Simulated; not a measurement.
Where the states of CoO2 lie

```xyz
3
Lattice="2.8208 0.0000 0.0000 -1.4104 2.4429 0.0000 0.0000 0.0000 4.2403" Properties=species:S:1:pos:R:3 pbc="T T T"
Co    0.0000    0.0000    0.0000
O     0.0000    1.6286    0.8481
O     1.4104    0.8143    3.3922
```

The geometry is COD entry 1522027, unchecked; take it as a test cell.

Semilocal functionals without U often leave such compounds metallic or with too small a gap, and the real magnetic order may differ.

The magnetic state is the one reached from the start moments; no search over orders was made, so it needn't be the ground state.

All numbers below come from an electronic-structure code, DFT, PBE, all-electron LAPW, scalar-relativistic.

Settings: a Γ-centred 17×17×10 k mesh, Fermi–Dirac smearing of 0.05 eV, basis error target 0.5 meV/atom, spin-polarised from start moments Co1 2 μB, ending with a cell moment of 0.69 μB.

States per eV and cell, averaged over 0.4 eV, from -7.4 to 3.2 eV, with energies (bin centres) from the Fermi level; empty bins are left out. The partial columns, the largest 3 alone, are projections on Löwdin-orthogonalised atomic shells (those that the program's projection atoms carry: the occupied ones and, for some elements, an empty d or f shell; other empty shells have no column), summed over atoms of an element and both spins. Weights on diffuse s and p shells depend on that basis and aren't pure angular character.

```csv
E (eV),spin-up,spin-down,O 2p,Co 3d,O 2s
-7.3,0.16,0.01,0.11,0.04,0.00
-6.9,0.60,0.44,0.70,0.24,0.02
-6.5,1.46,1.00,1.65,0.71,0.03
-6.1,1.28,1.44,1.72,0.92,0.03
-5.7,1.50,1.53,1.89,1.06,0.04
-5.3,1.69,1.16,1.92,0.75,0.09
-4.9,0.72,1.64,1.67,0.53,0.08
-4.5,0.32,0.31,0.46,0.14,0.01
-4.1,1.39,0.62,1.37,0.55,0.03
-3.7,2.26,1.81,2.69,1.23,0.08
-3.3,0.63,1.78,1.53,0.81,0.05
-2.9,0.36,0.37,0.45,0.27,0.00
-2.5,0.64,0.47,0.82,0.27,0.01
-2.1,0.73,0.68,1.11,0.28,0.01
-1.7,1.38,0.76,1.33,0.78,0.01
-1.3,2.55,0.99,1.37,2.12,0.02
-0.9,1.90,1.73,0.89,2.69,0.02
-0.5,1.92,2.39,1.23,3.01,0.03
-0.1,0.77,1.74,0.84,1.62,0.02
0.3,0.25,1.31,0.55,0.98,0.01
0.7,0.00,0.35,0.12,0.22,0.00
1.5,0.27,0.00,0.10,0.16,0.02
1.9,2.04,0.60,1.05,1.45,0.12
2.3,1.19,1.98,1.36,1.67,0.10
2.7,1.46,1.57,1.47,1.51,0.02
3.1,0.05,0.85,0.44,0.45,0.00
```

Question: Which of the resolved shells contributes most within 0.3 eV of the Fermi level?

Answer: Co 3d, with 64 % of all states there; O 2p follows with 34 %.

Question: Where is the centre of the filled Co 3d states between -14 eV and the top of the filled states?

Answer: -2.61 eV from the Fermi level.

Timing: the run behind this (3 atoms in its input) took 5.1 min of wall time on one thread of Arm Neoverse V2. Launch command: `dft run input.yaml --threads 1 --pin off --max-ram 6144MiB --backend cpu --events-out ev --progress --plain --runs-dir out`. The host was shared, and the program was a development build.
